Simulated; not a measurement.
The system is Pb.

```
CELL_PARAMETERS angstrom
0.00000 2.47502 2.47502
2.47502 0.00000 2.47502
2.47502 2.47502 0.00000
ATOMIC_POSITIONS crystal
Pb 0.00000 0.00000 0.00000
```

| Property | Result |
| --- | --- |
| Program | unnamed code |
| Task | relaxation of cell and atoms |
| Functional | RPBE |
| Dispersion | D3(BJ) |
| Potentials or basis | all-electron LAPW, scalar-relativistic |
| Basis error allowed | 0.001 eV/atom |
| k mesh | 9 × 9 × 9 |
| Occupations | fermi-dirac, width 0.05 eV |
| Spin | no spin polarisation |

At the start: volume 30.32 Å³/atom.

**Question.** How do energy, volume and symmetry change on relaxing?

**Answer.** Over 6 steps the energy falls by 517.4 meV/atom and the volume is 22.91 Å³/atom (-24.5 %); space group Fm-3m (No. 225, to 0.05 Å).

Step by step:
| step | energy change (eV) | largest force (eV/Å) | volume (Å³) |
| --- | --- | --- | --- |
| 1 | 0.0000 | 0.0000 | 30.32 |
| 2 | -0.3922 | 0.0000 | 26.02 |
| 3 | -0.5090 | 0.0000 | 22.22 |
| 4 | -0.5167 | 0.0000 | 23.11 |
| 5 | -0.5174 | 0.0000 | 22.91 |
| 6 | -0.5174 | 0.0000 | 22.91 |

Final structure:
```yaml
crystal:
  lattice:
    - [0.00000, 2.25412, 2.25412]
    - [2.25412, 0.00000, 2.25412]
    - [2.25412, 2.25412, 0.00000]
  atoms:
    - { symbol: Pb, position: [0.00000, 0.00000, 0.00000] }
```

The cell as given is a measured one (30.32 Å³/atom); RPBE+D3(BJ) puts the equilibrium volume -24.5 % from it, thermal expansion not counted.

Caveat: the volume moved by over 15 %; the volume moved by -24 % from the deposited cell, more than functionals usually miss.

The RPBE+D3(BJ) cell relaxation behind this took 15 s of wall time on one thread of Arm Neoverse V1, with a peak memory of 0.25 GiB. Launch command: `dft run input.yaml --threads 1 --pin off --max-ram 3072MiB --backend cpu --events-out ev --progress --plain --runs-dir out`. The host was shared, so the time is rough. The program was a development build.
